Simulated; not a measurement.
Theory: DFT PBE, scalar-relativistic, plane waves, PAW. All cells share a 420 eV cutoff and Γ-centred k meshes spaced at most about 0.3 Å⁻¹ (about 0.25 or finer for metals, 2π included). No spin polarisation.

These are static total energies at zero pressure.

Compare these two cells of GeAs2, each relaxed at this level.

A. Space group Pbam (No. 55), orthorhombic, a = 10.704 Å, b = 15.508 Å, c = 3.774 Å. Ge on its first site is surrounded by 4 As at 2.47–2.49 Å; around Ge on its second site lie 4 As at 2.48–2.54 Å; As on its first site has 3 Ge at 2.47–2.48 Å; around As on its second site lie 1 Ge at 2.49 Å and 2 As at 2.52 Å; As on its third site has 2 As at 2.52 Å and 1 Ge at 2.54 Å; 1 more site not described.

B. Space group Pa-3 (No. 205), cubic, a = 6.371 Å. Around Ge lie 6 As at 2.68 Å; As has 1 As at 2.41 Å and 3 Ge at 2.68 Å.

Question: Which is lower in energy, and by how much?

Answer: A is lower, by 155 meV/atom. A has space group Pbam (No. 55), 26.1 Å³/atom and a gap of 0.73 eV on its mesh; B has the pyrite type, space group Pa-3 (No. 205), 21.5 Å³/atom and no gap. Counting As atoms around Ge (those within 1.25 times the shortest such distance or 1.15 times the sum of covalent radii), A has Ge 4 and B has Ge 6. A holds As–As chains (shortest 2.52 Å); B holds As–As pairs (shortest 2.41 Å). Origin: A, reached from a Materials Project cell; B, invented.

Weakly bound directions are ill-defined at this level, which has no dispersion term (Pbam), and this can change margins and order among such cells. Kohn–Sham gaps at this level usually fall short of measured ones. Cells relaxed within their symmetry can be saddle points.
